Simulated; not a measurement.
The system is LuSb.

```xyz
2
Lattice="0.0000 3.0393 3.0393 3.0393 0.0000 3.0393 3.0393 3.0393 0.0000" Properties=species:S:1:pos:R:3 pbc="T T T"
Lu    0.0000    0.0000    0.0000
Sb    3.0393    3.0393    3.0393
```

The cell is a database's computed one.

Base run:

| Property | Result |
| --- | --- |
| Program | unnamed code |
| Functional | PBEsol |
| Potentials or basis | all-electron LAPW, scalar-relativistic |
| Cutoff | 221 eV |
| Density cutoff | 882 eV |
| Basis error allowed | 0.001 eV/atom |
| k mesh | 8 × 8 × 8 |
| Occupations | fermi-dirac, width 0.05 eV |
| Spin | no spin polarisation |

Its results: pressure -2.5 GPa.

Question: The run is repeated on the same cell with these changes: potentials or basis from all-electron LAPW, scalar-relativistic to all-electron LAPW, non-relativistic. What comes out?

Answer: Pressure 0.4 GPa.

Caveats: relativity is left out, which matters for the heavier elements (some runs).

Not every run made on this cell is shown here.

Wall-clock times with 2 atoms in the input: PBEsol single point, 12 s on one thread of Arm Neoverse V1; PBEsol band structure, 14 s on one thread of AMD EPYC 7R43 (Zen 3). This isn't a like-for-like benchmark. The hosts were shared, so the times are rough. The program was a development build.
